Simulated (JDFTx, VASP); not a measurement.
This is a calculation of SiC (Moissanite 3C) for VASP 6.6.1. 

Contents of INCAR:

```
SYSTEM = SiC
PREC = Accurate
ENCUT = 520
EDIFF = 1E-7
ISMEAR = -1
SIGMA = 0.05
LREAL = .FALSE.
LASPH = .TRUE.
NELM = 60
ALGO = Normal
ISIF = 2
LWAVE = .FALSE.
LCHARG = .TRUE.
METAGGA = R2SCAN
LMIXTAU = .TRUE.
LELF = .TRUE.
LVHAR = .TRUE.
NBANDS = 11
```

Contents of KPOINTS:

```
Automatic mesh
0
G
  10 10 10
  0 0 0
```

Contents of POSCAR:

```
SiC
1.0
    0.0000000000      2.1790000000      2.1790000000
    2.1790000000      0.0000000000      2.1790000000
    2.1790000000      2.1790000000      0.0000000000
Si C
1 1
Direct
    0.0000000000      0.0000000000      0.0000000000
    0.7500000000      0.7500000000      0.7500000000
```

Potentials or basis: VASP PAW PBE potentials, release 64 (Si, C).

The run is started by

```sh
$ cat potpaw_PBE.64/Si/POTCAR potpaw_PBE.64/C/POTCAR > POTCAR
$ mpirun -np 1 vasp_std > vasp.out
```

Q: Set up the same calculation for JDFTx 1.7.0 (patched build). Potentials or basis there: SG15-PBE-1.2 with smoothed tails, cutoff 1361 eV.

A: As run (cutoffs and basis follow the program's own potentials, and thresholds, step limits or extra output files can differ):

File SiC.in:

```
lattice \
    0.0000000000     2.1790000000     2.1790000000 \
    2.1790000000     0.0000000000     2.1790000000 \
    2.1790000000     2.1790000000     0.0000000000
latt-scale 1.889726124626 1.889726124626 1.889726124626
coords-type Lattice
ion Si     0.0000000000     0.0000000000     0.0000000000 1
ion C      0.7500000000     0.7500000000     0.7500000000 1

ion-species pseudo/Si.upf
ion-species pseudo/C.upf
elec-cutoff 50 400
elec-ex-corr mgga-x-r2scan mgga-c-r2scan
kpoint-folding 10 10 10
elec-smearing Fermi 0.0018374661
elec-n-bands 9
electronic-SCF nIterations 100 energyDiffThreshold 1e-09
electronic-minimize nIterations 30 energyDiffThreshold 1e-7
converge-empty-states yes
forces-output-coords Cartesian

dump-name run.$VAR
dump End Ecomponents EigStats BandEigs Kpoints Forces Stress ElecDensity KEdensity
```

Potentials or basis: SG15-PBE-1.2 with smoothed tails.

Run with:

```sh
$ jdftx -c 1 -i SiC.in -o SiC.out
```

Both were run:

|  | VASP | JDFTx |
| --- | --- | --- |
| Pressure | -0.4 GPa | 1.2 GPa |

VASP's potentials were made for PBE. JDFTx's potentials were made for PBE.

Pressure is positive in compression.

Wall times: r2SCAN single point in JDFTx, 1.8 min on one thread of AMD EPYC 7R43 (Zen 3). The hosts were shared, so the times are rough.
